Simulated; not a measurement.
Runs of the program on EuGe3Pt. The structure is tetragonal, space group I4mm (No. 107). The conventional cell has a = 4.463 Å, b = 4.463 Å, c = 10.062 Å, α = 90.00°, β = 90.00°, γ = 90.00°. Pt (site symmetry 4mm) has 5 Ge at 2.45 to 2.49 Å as nearest neighbours. Eu (site symmetry 4mm) is surrounded by 12 Ge at 3.30 to 3.41 Å and 5 Pt at 3.49 to 3.55 Å. Ge (site symmetry 2mm) is surrounded by 2 Pt at 2.49 Å and 2 Ge at 2.68 Å. Ge (site symmetry 4mm) is surrounded by 1 Pt at 2.45 Å and 4 Ge at 2.68 Å.

```tsv
task	level	spin	cell	k mesh	smearing	points for each segment of the path	gap on the mesh (eV)	pressure (GPa)	moment (μB)	relaxed volume (Å³/atom)	largest force (eV/Å)
relaxation of cell and atoms	revPBE	collinear, ferromagnetic start	relaxed	8 × 8 × 8	fermi-dirac 0.05 eV	-	-	0.0	6.79	(b)	-
relaxation of cell and atoms	BLYP	collinear, ferromagnetic start	relaxed	8 × 8 × 8	fermi-dirac 0.05 eV	-	-	0.0	(c)	22.11	-
band structure	PBE	non-collinear, ferromagnetic start, SOC	as given	6 × 6 × 6	fermi-dirac 0.05 eV	14	none	2.3	6.72	-	(a)
single point	PBE	collinear, ferromagnetic start	as given	8 × 8 × 8	gaussian 0.012 eV	-	none	2.5	6.79	-	0.16
band structure	BLYP	collinear, ferromagnetic start	as given	8 × 8 × 8	fermi-dirac 0.05 eV	14	none	8.6	6.78	-	0.28
single point	PBE	collinear, ferromagnetic start	as given	8 × 8 × 8	gaussian 0.011 eV	-	none	2.5	6.79	-	0.16
band structure	PBE	collinear, ferromagnetic start	as given	8 × 8 × 8	fermi-dirac 0.05 eV	14	none	2.5	6.78	-	0.16
relaxation of cell and atoms	PBE	collinear, ferromagnetic start	relaxed	8 × 8 × 8	fermi-dirac 0.05 eV	-	-	0.0	6.78	20.60	0.01
```

Alike in all rows: potentials or basis built-in PAW; cutoff (eV) 420.

Q: Fill in the values left out.

A: (a) 0.11; (b) 21.00; (c) 6.82.

Caveats: without U or exact exchange the f levels are misplaced, which can close gaps and shift moments and volumes; the plane-wave basis is chosen anew once the cell has moved, so the energies of steps on either side of that aren't comparable (some runs); the PAW data sets come from PBE, with cores solved anew for the run's functional, which leaves a small shift of forces and pressure (some runs); spin-orbit coupling is left out, which moves the levels of the heavy elements (some runs); the volume moved by +10 % from the deposited cell, more than functionals usually miss (some runs); the thresholds are loose for stress (some runs).

A k mesh can miss the band edges, and rows without SOC leave out spin-orbit coupling on Eu, Ge, Pt.

A gap of «none» marks a metal or a gap under the smearing width.

Wall times with 5 atoms in the input: PBE single point (2 runs), 19 to 44 s each; PBE band structure, 33 s; PBE cell relaxation, 60 s; BLYP band structure, 95 s; PBE band structure with spin-orbit coupling, 2.1 min; revPBE cell relaxation, 2.6 min; BLYP cell relaxation, 3 min. They ran on 2 threads of AMD EPYC 9R45 (Zen 5) or Intel Xeon Platinum 8488C (Sapphire Rapids). Launch command: `dft run input.yaml --threads 2 --pin off --max-ram 5632MiB --backend cpu --events-out ev --progress --plain --runs-dir out`. Each time covers all that its run computed. The hosts were shared, so the times are rough. The program was a development build.
